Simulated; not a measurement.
# Strain and the gap of TlO3I (R3m)

TlO3I (R3m) from a database structure, relaxed with r2SCAN+rVV10. It is trigonal, R3m (No. 160); a = 6.258 Å, c = 7.863 Å in the conventional setting, 17.78 Å³ an atom. Around Tl lie 12 O at 2.94–3.49 Å; around I lie 3 O at 1.82 Å; around O lie 1 I at 1.82 Å and 4 Tl at 2.94–3.49 Å.

The axes x, y and z are those of this cell:
```
Tl I O
1.0
     3.12909    1.80658    2.62087
    -3.12909    1.80658    2.62087
     0.00000   -3.61316    2.62087
Tl I O
1 1 3
Direct
  0.00451 0.00451 0.00451
  0.50126 0.50126 0.50126
  0.90701 0.46246 0.46246
  0.46246 0.90701 0.46246
  0.46246 0.46246 0.90701
```

Unstrained: With PBE the gap is 2.669 eV and direct, at T. The r2SCAN gap is direct at T: 2.984 eV. With HSE06 the gap is 3.672 eV and direct, at T. Meshes: PBE 6×6×6, r2SCAN 6×6×6, HSE06 4×4×4. Strains are changes of length per length. After each strain the atoms were relaxed again with r2SCAN+rVV10 in this cell and within any symmetry left, so distortions that break it or need a larger cell weren't tested; points keep the names that they have in the unstrained zone. No spin polarisation and no zero-point or thermal motion.

Changes of the least gap in eV (an overlap counts as a negative gap):
```json
{"strain": "uniaxial -3.45 % along y", "volume change (%)": "-3.5", "space group": "Cm", "PBE": "-0.249", "r2SCAN": "-0.262", "HSE06": "-0.287"}
{"strain": "isotropic -1.2 % on every length", "volume change (%)": "-3.6", "space group": "R3m", "PBE": "-0.164", "r2SCAN": "-0.175", "HSE06": "-0.196"}
{"strain": "uniaxial -3.59 % along x", "volume change (%)": "-3.6", "space group": "Cm", "PBE": "-0.271", "r2SCAN": "-0.286", "HSE06": "-0.310"}
```

Uniaxial -3.45 % along y, other directions held. HSE06: the gap goes from 3.672 to 3.385 eV (-0.287 eV). Stress change with PBE, compression positive: xx +1.30, yy +2.80, zz +1.19, yz -0.07 GPa.

Isotropic -1.2 % on every length. HSE06: the gap goes from 3.672 to 3.476 eV (-0.196 eV). Stress change with PBE, compression positive: xx +1.77, yy +1.77, zz +1.46 GPa. For HSE06, dE_g/d ln V = 5.4 eV over this step.

Uniaxial -3.59 % along x, other directions held. HSE06: the gap goes from 3.672 to 3.362 eV (-0.310 eV). Stress change with PBE, compression positive: xx +2.95, yy +1.36, zz +1.25, yz +0.06 GPa.

Spin-orbit coupling is left out; in compounds of Pb, Bi, Tl or Hg it can lower a gap by up to about 1 eV, split its edges or invert the bands.

The meshes of the hybrids are coarse, so their gaps aren't converged to the digits shown.

Wall-clock times with 5 atoms in the input: PBE single point (4 runs), 3.1 to 6.4 s each; r2SCAN single point (4 runs), 7.6 to 14 s each; HSE06 single point (4 runs), 57 to 76 s each. They ran on 4 threads of Arm Neoverse V1. Launch command: `dft run input.yaml --threads 4 --pin off --max-ram 4608MiB --backend cpu --events-out ev --progress --plain --runs-dir out`. Each time covers all that its run computed. The hosts were shared with other jobs. The program was a development build.
